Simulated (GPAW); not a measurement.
Crystal: LiO.

```
CELL_PARAMETERS angstrom
2.67161 0.00000 0.00000
0.00000 2.67161 0.00000
0.00000 0.00000 2.13188
ATOMIC_POSITIONS crystal
O 0.50000 0.50000 0.50000
Li 0.00000 0.00000 0.00000
```

The cell comes from a database or a generator and needn't be the stable form of this composition.

Program: GPAW 26.7.0. Alike in all runs: task band structure; no spin polarisation; cell as given; k mesh 10 × 10 × 12; cutoff (eV) 800; smearing fermi-dirac 0.05 eV.

Order these runs on this cell by their pressure, lowest first.
A. level revPBE; potentials or basis the program's PAW data sets (release 1.2.1) made for this functional, pw
B. level PBEsol; potentials or basis PAW data sets generated in the run's folder for this functional, pw
C. level LDA; potentials or basis the program's PAW data sets (release 1.2.1) made for this functional, pw
D. level BLYP; potentials or basis PAW data sets generated in the run's folder for this functional, pw; eigensolver davidson

C (-8.7 GPa), B (-5.4 GPa), D (0.7 GPa), A (3.8 GPa).

Caveats: an odd number of electrons without spin polarisation forces a metal; a magnetic or distorted state may lie lower.

Runs at the PBE level aren't shown here.

Wall time of the runs with 2 atoms in the input: BLYP band structure, 14 s; LDA band structure, 14 s; revPBE band structure, 15 s; PBEsol band structure, 16 s. They ran on one thread of Intel Xeon 6975P-C (Granite Rapids). The times give a sense of scale, and aren't a controlled comparison. The hosts were shared, so the times are rough.
